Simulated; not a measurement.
**Axial (c/a) deformation path in AlGaAs2**

Computed with an electronic-structure code, DFT PBE, scalar-relativistic, plane waves, PAW. Cutoff 420 eV, Γ-centred 12×12×12 k-points, Gaussian smearing of 0.05 eV. No spin polarisation. Energies are free energies at this smearing, counted from the undisturbed cell; pressure is positive in compression.

Reference structure (relaxed at this level; it needn't be the usual structure):

```
Al Ga As
1.0
     2.02859    1.17121    6.62391
    -2.02859    1.17121    6.62391
     0.00000   -2.34241    6.62391
Al Ga As
1 1 2
Direct
  0.99973 0.99973 0.99973
  0.50017 0.50017 0.50017
  0.12464 0.12464 0.12464
  0.62546 0.62546 0.62546
```

At fixed volume and fractional coordinates, lengths along (0.000, 0.000, 1.000) are scaled against those across it; ρ is that ratio over its starting value.

```
    ρ  ΔE (meV/atom) pressure (GPa) gap on the mesh (eV)
0.850          206.3             3.1                  0.15
0.920           50.5             0.8                  0.33
1.000            0.0             0.0                  0.68
1.100           56.2             0.9                  0.52
1.200          190.1             3.1                  0.00
```

Where the gap reads zero the k-mesh, chosen for the insulator, is on the coarse side.

Cost: 5 runs of about 6.8 core-minutes in all, on Arm Neoverse N1 (shared hosts).